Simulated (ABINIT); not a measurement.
A run of ABINIT 10.8.3 (patched build) is set up as follows.

run.abi

```
# Pseudopotentials
pp_dirpath "./"
pseudos "Eu.GGA_PBE-JTH.xml, S.GGA_PBE-JTH.xml"

# Structure
acell 3*1.0 Angstrom
rprim
     0.0000000000     2.9785000000     2.9785000000
     2.9785000000     0.0000000000     2.9785000000
     2.9785000000     2.9785000000     0.0000000000
ntypat 2
znucl 63 16
natom 2
typat 1 2
xcart
     0.0000000000     0.0000000000     0.0000000000
     2.9785000000     2.9785000000     2.9785000000 Angstrom

# Plane-wave basis
ecut 20.0
pawecutdg 40.0
pawxcdev 0

# k points
kptopt 1
ngkpt 8 8 8
nshiftk 1
shiftk 0.0 0.0 0.0

# Exchange and correlation
ixc -116133

# Bands and occupations
nband 21
occopt 3
tsmear 0.05 eV

# Spin
nsppol 2
spinat
     0.0000000000     0.0000000000     7.0000000000
     0.0000000000     0.0000000000     0.0000000000

# SCF cycle
nstep 100
tolvrs 1.0e-9

# Output
iomode 3
prtwf 0
prtden 0
prteig 0
prtebands 0
enunit 1
```

Potentials or basis: JTH PAW PBE v2.0.

The run is started by

```bash
$ mpirun --bind-to none -np 4 abinit run.abi > log 2>&1
```

(1) What does it give for the net moment?

(2) Estimate the pressure.

## Answers

(1) 1.33 μB per cell.

(2) -8.9 GPa.

Caveat: the PAW data sets were made with another functional, which shifts forces and pressure a little; spin-orbit coupling is left out, which moves the levels of the heavy elements; the moment fell far below its start of 7 μB, so a state of higher moment may lie lower in energy; a cell with one magnetic atom can't hold antiferromagnetic order, which such compounds often take; without U or exact exchange the f levels are misplaced, which can shift volumes.

**Experimental background.**

“Crystal-field mediated electronic transitions of EuS up to 35 GPa”, 2022, pmc:8786971 reports, for a powder of EuS at 300 K: band gap 1.72 eV (optical).

A measured gap of EuS is 1.72 eV (optical; 300 K; powder; “Crystal-field mediated electronic transitions of EuS up to 35 GPa”, 2022, pmc:8786971); the calculated 0.00 eV misses it by -1.72 eV. So large a miss can be the level of theory's own, or it may mean another phase, state or a wrong row. Spin-orbit coupling on Eu is left out. The value is that of PBEsol on a finite k mesh, which can miss the band edges, without temperature or zero-point motion. Semilocal functionals fall short of measured gaps as a rule. The run's magnetic order (collinear spin, ferromagnetic start) needn't be the measured crystal's.

The PBEsol single point behind this (2 atoms in its input) took 2.9 min on 4 MPI ranks of AMD EPYC 7R43 (Zen 3). The host was shared with other jobs, which can slow a run.
